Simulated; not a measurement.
Runs of the program on Cd. Symmetry: Im-3m, No. 229, cubic system. The conventional cell has a = 3.569 Å, b = 3.569 Å, c = 3.569 Å, α = 90.00°, β = 90.00°, γ = 90.00°. Cd (site symmetry m-3m) has 8 Cd at 3.09 Å as nearest neighbours. This isn't the form of Cd at room conditions, which is hcp.

| level | gap on the mesh (eV) | pressure (GPa) | relaxed volume (Å³/atom) |
| --- | --- | --- | --- |
| BLYP | none | 0.0 | 27.84 |
| RPBE | none | 0.0 | (b) |
| LDA | none | 0.0 | 20.22 |
| PBEsol | none | 0.0 | (a) |
| revPBE | none | 0.0 | 24.66 |

Alike in all rows: task relaxation of cell and atoms; potentials or basis built-in PAW; no spin polarisation; cell relaxed; k mesh 10 × 10 × 10; cutoff (eV) 420; smearing fermi-dirac 0.05 eV.

Problem. Fill in the values left out.

Solution. (a) 21.25; (b) 25.16.

Caveats: the plane-wave basis is chosen anew once the cell has moved, so the energies of steps on either side of that aren't comparable; the PAW data sets come from PBE, with cores solved anew for the run's functional, which leaves a small shift of forces and pressure; the volume moved by over 15 % (some runs).

A k mesh can miss the band edges, and the runs leave out spin-orbit coupling on Cd.

A gap of «none» marks a metal or a gap under the smearing width.

Wall-clock times: LDA cell relaxation, 4 s; RPBE cell relaxation, 4 s; revPBE cell relaxation, 4.3 s; PBEsol cell relaxation, 4.4 s; BLYP cell relaxation, 5.1 s. They ran on 2 threads of Intel Xeon Platinum 8259CL (Skylake/Cascade Lake). This isn't a like-for-like benchmark. The hosts were shared, and the program was a development build.
